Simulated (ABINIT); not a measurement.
Crystal: ZrH2.

```xyz
3
Lattice="0.0000 2.4092 2.4092 2.4092 0.0000 2.4092 2.4092 2.4092 0.0000" Properties=species:S:1:pos:R:3 pbc="T T T"
Zr    0.0000    0.0000    0.0000
H     1.2046    1.2046    1.2046
H     3.6138    3.6138    3.6138
```

The cell is a database's computed one.

| Property | Result |
| --- | --- |
| Program | ABINIT 10.8.3 (patched build) |
| Task | single point |
| Functional | PBE |
| Potentials or basis | JTH PAW PBE v2.0 |
| Cutoff | 680 eV |
| k mesh | 10 × 10 × 10 |
| Occupations | fermi-dirac, width 0.05 eV |
| Spin | no spin polarisation |

On this cell: pressure -1.0 GPa; largest force zero by symmetry; band gap on the k mesh none (metal or under the smearing width).

The same run follows on a disturbed copy (atoms moved at random, drawn with an rms of 0.05 Å):

```
Zr H
1.0
     0.00000    2.40923    2.40923
     2.40923    0.00000    2.40923
     2.40923    2.40923    0.00000
Zr H
1 2
Direct
  0.00908 0.98906 0.99381
  0.24951 0.25506 0.25032
  0.75775 0.74957 0.73269
```

Q: What does the disturbed cell give?

A: The energy (extrapolated to zero smearing) moves by +3.4 meV/atom; pressure -0.9 GPa; largest force 0.295 eV/Å; band gap on the k mesh none (metal or under the smearing width).

Forces on the atoms (eV/Å):
```
Zr   0.196 -0.158  0.153
H   -0.249  0.025 -0.061
H    0.053  0.132 -0.092
```

Stress tensor (GPa, compression positive):
```
-0.86  0.10 -0.38
 0.10 -0.87 -1.23
-0.38 -1.23 -0.87
```

Cost: of two timed runs behind this (PBE single point; inputs of 3 atoms), the shorter took 15 s of wall time and the longer 2.3 min, on one thread of Arm Neoverse V2. Launch command: `abinit run.abi > log 2>&1`. The hosts were shared, so the times are rough.
